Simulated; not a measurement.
# How YP stores the work of compression

Level of theory: DFT r2SCAN, scalar-relativistic, plane waves, PAW. (500 eV cutoff, 14×14×14 k-mesh, Gaussian smearing of 0.10 eV, no spin polarisation)

Starting point, cell and atoms relaxed:

```
CELL_PARAMETERS angstrom
0.00000 2.84180 2.84180
2.84180 0.00000 2.84180
2.84180 2.84180 0.00000
ATOMIC_POSITIONS crystal
Y 0.50000 0.50000 0.50000
P 0.00000 0.00000 0.00000
```

Cell and atoms were relaxed at each target pressure within the start's symmetry (Fm-3m), at zero temperature; other phases can be more stable under pressure. H = E + PV with P the target; E is the free energy at the smearing used, whose derivative the pressure is, per atom and counted from zero pressure.

```
P (GPa) V (Å³/atom) E − E0 (meV) H − H0 (meV)
      0       22.950           0.0           0.0
      2       22.458           3.0         283.3
      5       21.809          17.0         697.6
     10       20.894          59.4        1363.5
     20       19.471         190.3        2620.9
     40       17.507         549.2        4920.1
```

Thermodynamics gives dH/dP = V along a relaxed path. Integrate V over P by the trapezoid rule and compare with the computed enthalpies.

With 1 eV/Å³ = 160.22 GPa, each step adds the mean volume times ΔP / 160.22:
| P (GPa) | ∫V dP (meV) | H − H0 (meV) | difference (meV) |
| --- | --- | --- | --- |
| 2 | 283.4 | 283.3 | 0.1 |
| 5 | 697.8 | 697.6 | 0.2 |
| 10 | 1364.2 | 1363.5 | 0.7 |
| 20 | 2623.9 | 2620.9 | 3.0 |
| 40 | 4931.9 | 4920.1 | 11.8 |

V(P) curves upward, so the trapezoid rule runs high; integrating a smooth curve through the same points puts that excess at about 11.8 meV at 40 GPa, against the 11.8 meV found.

At 40 GPa, how much of the enthalpy change is stored energy and how much is the PV term?

E rises by 549 meV/atom and PV is 40 × 17.507 / 160.22 = 4371 meV/atom, so PV makes 89 % of ΔH. So between rival structures at high pressure a small difference in volume can outweigh the difference in energy: 1 % of this volume is worth 43.7 meV/atom at this pressure.

What bulk modulus do the lowest pressures give?

From the pressures that the runs reached, -2.00 GPa (23.487 Å³) and 2.00 GPa (22.458 Å³), B = −ΔP/Δln V = 4.00 / 0.0448 = 89 GPa, a mean over that range.

Run times: 7 of the runs behind this (inputs of 2 atoms) needed 30 to 40 s of wall time each (median 32 s), on one thread (processor not recorded). Of these: r2SCAN cell relaxation, 34 s. Launch command: `dft run input.yaml --threads 1 --pin off --max-ram 1331MiB --backend cpu --events-out ev --progress --plain --runs-dir out`. The program was a development build.
